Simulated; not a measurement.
# HfO₂: one atom moved over a plane

Computed with DFT PBE, scalar-relativistic, plane waves, PAW. The runs took a 420 eV cutoff, a Γ-centred 6×6×4 mesh and Gaussian smearing (0.05 eV). Spin–orbit coupling is left out, which can shift energies with elements as heavy as these. No spin polarisation. Energies are free energies at this smearing, counted from the undisturbed cell; pressure is positive in compression.

Reference structure (relaxed at this level; this form isn't the usual structure):

```
Hf O
1.0
     3.60430    0.00000    0.00000
     0.00000    3.60430    0.00000
     0.00000    0.00000    5.26397
Hf O
2 4
Direct
  0.50000 0.50000 0.50000
  0.00000 0.00000 0.00000
  0.00000 0.50000 0.69325
  0.50000 0.00000 0.80675
  0.50000 0.00000 0.30675
  0.00000 0.50000 0.19325
```

Atom 1 (Hf) is moved by p along (0.000, 1.000, 0.000) and q along (0.000, 0.000, 1.000) (Å), all else fixed. Points are written (p, q).

p was sampled at -0.450, -0.225, 0.000, 0.225, 0.450 and q at -0.450, -0.225, 0.000, 0.225, 0.450.

Q: Where on the computed points is the energy highest, and how high?

A: At (-0.450, -0.450), (0.450, -0.450): 7.66 eV/cell.

Q: Away from (0, 0), which computed point is lowest?

A: (-0.225, 0.000), (0.225, 0.000): 0.28 eV/cell.

The map, in eV/cell:

| p \ q | -0.450 | -0.225 | 0.000 | 0.225 | 0.450 |
| --- | --- | --- | --- | --- | --- |
| -0.450 | 7.66 | 3.81 | 1.61 | 1.30 | 2.84 |
| -0.225 | 3.20 | 1.18 | 0.28 | 0.67 | 2.23 |
| 0.000 | 2.16 | 0.57 | 0.00 | 0.57 | 2.16 |
| 0.225 | 3.20 | 1.18 | 0.28 | 0.67 | 2.23 |
| 0.450 | 7.66 | 3.81 | 1.61 | 1.30 | 2.84 |

Run times: 13 of the runs behind this (PBE single point; inputs of 6 atoms) took 4.3 to 8.2 s of wall time each (median 6.3 s), on 1 to 2 threads of Arm Neoverse V2 or Intel Xeon Platinum 8488C (Sapphire Rapids). Launch command of the longest: `dft run input.yaml --threads 2 --pin off --max-ram 5120MiB --backend cpu --events-out ev --progress --plain --runs-dir out`. The hosts were shared, so the times are rough. The program was a development build.
